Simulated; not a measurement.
# Relaxing GaSe

The calculation used DFT r2SCAN, scalar-relativistic, plane waves, PAW. Cutoff 500 eV, Γ-centred k mesh, Gaussian smearing, no spin polarisation in the final step.

The start is a database structure of GaSe, space group P6_3/mmc (No. 194).

```
CELL_PARAMETERS angstrom
3.74200 0.00000 0.00000
-1.87100 3.24067 0.00000
0.00000 0.00000 15.91900
ATOMIC_POSITIONS crystal
Ga 0.33333 0.66667 0.17700
Ga 0.66667 0.33333 0.67700
Ga 0.33333 0.66667 0.32300
Ga 0.66667 0.33333 0.82300
Se 0.33333 0.66667 0.60000
Se 0.66667 0.33333 0.10000
Se 0.33333 0.66667 0.90000
Se 0.66667 0.33333 0.40000
```

Steps on the 6×6×1 mesh (8 atoms). 5 of 5 steps are shown, and the free energy counts from the last. Trial steps that were taken back and renewals of the plane-wave basis can be among the rows.

```tsv
step	ΔF (meV/atom)	V (Å³/atom)	P (GPa)	largest force component (eV/Å)
1	26.8	24.13	0.83	1.380
2	14.0	26.24	0.33	0.423
3	0.8	25.60	-0.15	0.064
4	0.4	25.67	0.03	0.010
5	0.0	25.67	0.04	0.010
```

A final relaxation ran on a 9×9×2 mesh. The relaxed crystal, P6_3/mmc (No. 194):

```
Ga Se
1.0
     3.77211    0.00000    0.00000
    -1.88605    3.26674    0.00000
     0.00000    0.00000   16.67283
Ga Se
4 4
Cartesian
  0.0000 2.1778 2.9488
  1.8861 1.0889 11.2852
  0.0000 2.1778 5.3877
  1.8861 1.0889 13.7241
  0.0000 2.1778 10.1320
  1.8861 1.0889 1.7956
  0.0000 2.1778 14.8773
  1.8861 1.0889 6.5408
```

For GaSe, the volume per atom is 25.7 Å³, the density is 4.8 g/cm³ and the energy over the elements is -0.693 eV/atom. The gap on the 9×9×2 mesh is 1.59 eV.

Formation energies are uncorrected and refer to the elements' standard structures at the same level.

The final run used a 9×9×2 mesh on its 8-atom cell and 0.02 eV smearing. No dispersion correction is applied, so the spacing between layers, chains or molecules is poorly fixed, and with it the volume and density.

Symmetry constrained the relaxation, so the result can be a saddle point.

Timing: 5 timed runs behind this (inputs of 3 to 8 atoms) took 7.3 to 52 s of wall time each (median 40 s), on one thread (processor not recorded). Of these: r2SCAN single point, 7.3 s; r2SCAN cell relaxation (2 runs), 40 to 52 s each. This isn't a like-for-like benchmark. The program was a development build.
